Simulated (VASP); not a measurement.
# NaCoO2 (R-3m) in VASP: a series of runs, part 2 of 2

VASP 6.6.1. The steps go on from the part before.

### Step 3. Band structure, PBEsol, collinear spin, ferromagnetic start

Contents of POSCAR:

```
NaCoO2
1.0
    1.4406845822      0.8317796313      5.1466551420
   -1.4406845822      0.8317796313      5.1466551420
    0.0000000000     -1.6635592627      5.1466551420
Co Na O
1 1 2
Direct
    0.5000000000      0.5000000000      0.5000000000
    0.0000000000      0.0000000000      0.0000000000
    0.7694070600      0.7694070600      0.7694070600
    0.2305929400      0.2305929400      0.2305929400
```

Contents of INCAR.step1:

```
PREC = Accurate
ENCUT = 520
EDIFF = 1E-6
ISMEAR = -1
SIGMA = 0.05
LREAL = F
LASPH = T
NELM = 150
ALGO = Fast
ISIF = 2
LWAVE = F
LCHARG = T
ISPIN = 2
MAGMOM = 2 0 0 0
LORBIT = 11
LMAXMIX = 4
GGA = PS
```

Contents of KPOINTS.step1:

```
regular mesh
0
Gamma
  11 11 11
```

Contents of INCAR.step2:

```
PREC = Accurate
ENCUT = 520
EDIFF = 1E-6
ISMEAR = 0
SIGMA = 0.05
LREAL = F
LASPH = T
NELM = 150
ALGO = Fast
ISIF = 2
LWAVE = F
LCHARG = F
ISPIN = 2
MAGMOM = 2 0 0 0
LORBIT = 11
LMAXMIX = 4
GGA = PS
ICHARG = 11
```

Contents of KPOINTS.step2:

```
path GLB1,BZGX,QFP1Z,LP
15
line-mode
reciprocal
 0.0000000000  0.0000000000  0.0000000000  G
 0.5000000000  0.0000000000  0.0000000000  L

 0.5000000000  0.0000000000  0.0000000000  L
 0.5000000000  0.1840797294 -0.1840797294  B1

 0.8159202706  0.5000000000  0.1840797294  B
 0.5000000000  0.5000000000  0.5000000000  Z

 0.5000000000  0.5000000000  0.5000000000  Z
 0.0000000000  0.0000000000  0.0000000000  G

 0.0000000000  0.0000000000  0.0000000000  G
 0.3420398647  0.0000000000 -0.3420398647  X

 0.6579601353  0.3420398647  0.0000000000  Q
 0.5000000000  0.5000000000  0.0000000000  F

 0.5000000000  0.5000000000  0.0000000000  F
 0.6579601353  0.6579601353  0.1840797294  P1

 0.6579601353  0.6579601353  0.1840797294  P1
 0.5000000000  0.5000000000  0.5000000000  Z

 0.5000000000  0.0000000000  0.0000000000  L
 0.8159202706  0.3420398647  0.3420398647  P
```

Potentials or basis: VASP PAW PBE potentials, release 64 (Co, Na_pv, O).

Launch:

```bash
$ cat potpaw_PBE.64/Co/POTCAR potpaw_PBE.64/Na_pv/POTCAR potpaw_PBE.64/O/POTCAR > POTCAR
$ cp INCAR.step1 INCAR
$ cp KPOINTS.step1 KPOINTS
$ mpirun -np 1 vasp_std > vasp.out
$ cp INCAR.step2 INCAR
$ cp KPOINTS.step2 KPOINTS
$ mpirun -np 1 vasp_std > vasp.out
```

Wall time 8.9 min (1 thread of Intel Xeon 6975P-C (Granite Rapids), shared host); peak memory 0.42 GiB.

It converged, with:

| Property | Result |
| --- | --- |
| Band gap on the k mesh | 0.84 eV, indirect (least direct gap 0.92 eV) |
| Band gap along the path | 0.95 eV, indirect (least direct gap 1.02 eV) |
| Net moment | 0.00 μB per cell |

Levels at the corners of the path, in eV from the valence-band top:
Spin up:
```tsv
point	band 12	band 13	band 14	band 15	band 16	band 17
Γ	-1.20	-1.20	-0.23	1.93	1.93	3.86
L	-1.09	-0.64	-0.33	1.43	1.86	8.70
L	-1.09	-0.64	-0.33	1.43	1.86	8.70
B1	-0.95	-0.33	-0.26	1.36	1.41	8.76
B	-0.95	-0.33	-0.26	1.36	1.41	8.76
Z	-1.20	-1.20	-0.10	1.98	1.98	5.63
Z	-1.20	-1.20	-0.10	1.98	1.98	5.63
Γ	-1.20	-1.20	-0.23	1.93	1.93	3.86
Γ	-1.20	-1.20	-0.23	1.93	1.93	3.86
X	-0.95	-0.30	-0.27	1.35	1.41	8.87
Q	-0.95	-0.30	-0.27	1.35	1.41	8.87
F	-1.21	-0.64	-0.35	1.56	1.86	7.26
F	-1.21	-0.64	-0.35	1.56	1.86	7.26
P1	-1.18	-0.63	-0.34	1.49	1.86	7.47
P1	-1.18	-0.63	-0.34	1.49	1.86	7.47
Z	-1.20	-1.20	-0.10	1.98	1.98	5.63
L	-1.09	-0.64	-0.33	1.43	1.86	8.70
P	-1.18	-0.63	-0.34	1.49	1.86	7.47
```
Spin down:
```csv
point,band 10,band 11,band 12,band 13,band 14,band 15,band 16,band 17,band 18,band 19
Γ,-2.21,-2.21,-1.20,-1.20,-0.23,1.93,1.93,3.86,7.96,10.06
L,-3.64,-3.62,-1.09,-0.64,-0.33,1.43,1.86,8.70,8.89,10.34
L,-3.64,-3.62,-1.09,-0.64,-0.33,1.43,1.86,8.70,8.89,10.35
B1,-4.15,-3.90,-0.95,-0.33,-0.26,1.36,1.41,8.76,9.35,12.47
B,-4.15,-3.90,-0.95,-0.33,-0.26,1.36,1.41,8.76,9.35,12.43
Z,-2.27,-2.27,-1.20,-1.20,-0.10,1.98,1.98,5.63,6.95,9.31
Z,-2.27,-2.27,-1.20,-1.20,-0.10,1.98,1.98,5.63,6.95,9.31
Γ,-2.21,-2.21,-1.20,-1.20,-0.23,1.93,1.93,3.86,7.96,10.06
Γ,-2.21,-2.21,-1.20,-1.20,-0.23,1.93,1.93,3.86,7.96,10.06
X,-4.15,-3.97,-0.95,-0.30,-0.27,1.35,1.41,8.87,9.27,12.43
Q,-4.15,-3.97,-0.95,-0.30,-0.27,1.35,1.41,8.87,9.27,12.44
F,-3.64,-3.29,-1.21,-0.64,-0.35,1.56,1.86,7.26,9.18,10.91
F,-3.64,-3.29,-1.21,-0.64,-0.35,1.56,1.86,7.26,9.18,10.91
P1,-3.64,-3.33,-1.18,-0.63,-0.34,1.49,1.86,7.47,9.32,10.76
P1,-3.64,-3.33,-1.18,-0.63,-0.34,1.49,1.86,7.47,9.32,10.76
Z,-2.27,-2.27,-1.20,-1.20,-0.10,1.98,1.98,5.63,6.95,9.31
L,-3.64,-3.62,-1.09,-0.64,-0.33,1.43,1.86,8.70,8.89,10.34
P,-3.64,-3.33,-1.18,-0.63,-0.34,1.49,1.86,7.47,9.32,10.76
```

Caveat: the log is that of the step along the path at fixed density, whose energy, stress, charges and moments have no meaning; the starting moments collapsed, and a magnetic state may lie lower; the PAW data sets were made with another functional, which shifts forces and pressure a little. PBEsol gaps usually lie below the measured ones, often by a third to a half.

### Step 4. Band structure, RPBE, collinear spin, ferromagnetic start

Contents of INCAR:

```
SYSTEM = NaCoO2
PREC = Accurate
ENCUT = 520
EDIFF = 1E-7
ISMEAR = -1
SIGMA = 0.05
LREAL = .FALSE.
LASPH = .TRUE.
NELM = 150
ALGO = Normal
ISIF = 2
LWAVE = .FALSE.
LCHARG = .FALSE.
ISPIN = 2
MAGMOM = 2 0 0 0
LORBIT = 11
LMAXMIX = 4
GGA = RP
```

Contents of KPOINTS:

```
regular mesh
0
G
  11 11 11
  0 0 0
```

POSCAR is that of step 3.

Contents of KPOINTS_OPT:

```
path GLB1,BZGX,QFP1Z,LP
15
line-mode
reciprocal
 0.0000000000  0.0000000000  0.0000000000  G
 0.5000000000  0.0000000000  0.0000000000  L

 0.5000000000  0.0000000000  0.0000000000  L
 0.5000000000  0.1840797294 -0.1840797294  B1

 0.8159202706  0.5000000000  0.1840797294  B
 0.5000000000  0.5000000000  0.5000000000  Z

 0.5000000000  0.5000000000  0.5000000000  Z
 0.0000000000  0.0000000000  0.0000000000  G

 0.0000000000  0.0000000000  0.0000000000  G
 0.3420398647  0.0000000000 -0.3420398647  X

 0.6579601353  0.3420398647  0.0000000000  Q
 0.5000000000  0.5000000000  0.0000000000  F

 0.5000000000  0.5000000000  0.0000000000  F
 0.6579601353  0.6579601353  0.1840797294  P1

 0.6579601353  0.6579601353  0.1840797294  P1
 0.5000000000  0.5000000000  0.5000000000  Z

 0.5000000000  0.0000000000  0.0000000000  L
 0.8159202706  0.3420398647  0.3420398647  P
```

Launch:

```bash
$ cat potpaw_PBE.64/Co/POTCAR potpaw_PBE.64/Na_pv/POTCAR potpaw_PBE.64/O/POTCAR > POTCAR
$ mpirun -np 1 vasp_std > vasp.out
```

Wall time 8.2 min (1 thread of Intel Xeon 6975P-C (Granite Rapids), shared host); peak memory 0.49 GiB.

It converged, with:

```
Free energy                                           : -21.8952 eV
Pressure                                              : 12.3 GPa
Largest force                                         : 0.103 eV/Å
Band gap on the k mesh                                : 1.04 eV, indirect (least direct gap 1.12 eV)
Band gap along the path                               : 1.14 eV, indirect (least direct gap 1.21 eV)
Net moment                                            : 0.00 μB per cell
Valence electrons inside the program's atomic spheres : Co 8.34; Na 6.08; O 5.03
```

Forces on the atoms (eV/Å):
```
Co   0.000  0.000  0.000
Na   0.000  0.000  0.000
O    0.000  0.000 -0.103
O    0.000  0.000  0.103
```

Stress tensor (GPa, compression positive):
```
13.17  0.00  0.00
 0.00 13.17  0.00
 0.00  0.00 10.56
```

Levels at the corners of the path, in eV from the valence-band top:
Spin up:
```tsv
point	band 12	band 13	band 14	band 15	band 16	band 17
Γ	-1.18	-1.18	-0.22	2.08	2.08	4.26
L	-1.05	-0.65	-0.34	1.58	2.01	9.18
L	-1.05	-0.65	-0.34	1.58	2.01	9.18
B1	-0.94	-0.34	-0.27	1.53	1.58	9.26
B	-0.94	-0.34	-0.27	1.53	1.58	9.26
Z	-1.18	-1.18	-0.10	2.12	2.12	6.03
Z	-1.18	-1.18	-0.10	2.12	2.12	6.03
Γ	-1.18	-1.18	-0.22	2.08	2.08	4.26
Γ	-1.18	-1.18	-0.22	2.08	2.08	4.26
X	-0.95	-0.31	-0.28	1.52	1.57	9.37
Q	-0.95	-0.31	-0.28	1.52	1.57	9.37
F	-1.17	-0.65	-0.36	1.71	2.01	7.74
F	-1.17	-0.65	-0.36	1.71	2.01	7.74
P1	-1.14	-0.65	-0.35	1.64	2.01	7.95
P1	-1.14	-0.65	-0.35	1.64	2.01	7.95
Z	-1.18	-1.18	-0.10	2.12	2.12	6.03
L	-1.05	-0.65	-0.34	1.58	2.01	9.18
P	-1.14	-0.65	-0.35	1.64	2.01	7.95
```
Spin down:
| point | band 12 | band 13 | band 14 | band 15 | band 16 | band 17 |
| --- | --- | --- | --- | --- | --- | --- |
| Γ | -1.18 | -1.18 | -0.22 | 2.08 | 2.08 | 4.26 |
| L | -1.05 | -0.65 | -0.34 | 1.58 | 2.01 | 9.18 |
| L | -1.05 | -0.65 | -0.34 | 1.58 | 2.01 | 9.18 |
| B1 | -0.94 | -0.34 | -0.27 | 1.53 | 1.58 | 9.26 |
| B | -0.94 | -0.34 | -0.27 | 1.53 | 1.58 | 9.26 |
| Z | -1.18 | -1.18 | -0.10 | 2.12 | 2.12 | 6.03 |
| Z | -1.18 | -1.18 | -0.10 | 2.12 | 2.12 | 6.03 |
| Γ | -1.18 | -1.18 | -0.22 | 2.08 | 2.08 | 4.26 |
| Γ | -1.18 | -1.18 | -0.22 | 2.08 | 2.08 | 4.26 |
| X | -0.95 | -0.31 | -0.28 | 1.52 | 1.57 | 9.37 |
| Q | -0.95 | -0.31 | -0.28 | 1.52 | 1.57 | 9.37 |
| F | -1.17 | -0.65 | -0.36 | 1.71 | 2.01 | 7.74 |
| F | -1.17 | -0.65 | -0.36 | 1.71 | 2.01 | 7.74 |
| P1 | -1.14 | -0.65 | -0.35 | 1.64 | 2.01 | 7.95 |
| P1 | -1.14 | -0.65 | -0.35 | 1.64 | 2.01 | 7.95 |
| Z | -1.18 | -1.18 | -0.10 | 2.12 | 2.12 | 6.03 |
| L | -1.05 | -0.65 | -0.34 | 1.58 | 2.01 | 9.18 |
| P | -1.14 | -0.65 | -0.35 | 1.64 | 2.01 | 7.95 |

Caveat: the starting moments collapsed, and a magnetic state may lie lower; the PAW data sets were made with another functional, which shifts forces and pressure a little. RPBE gaps usually lie below the measured ones, often by a third to a half.
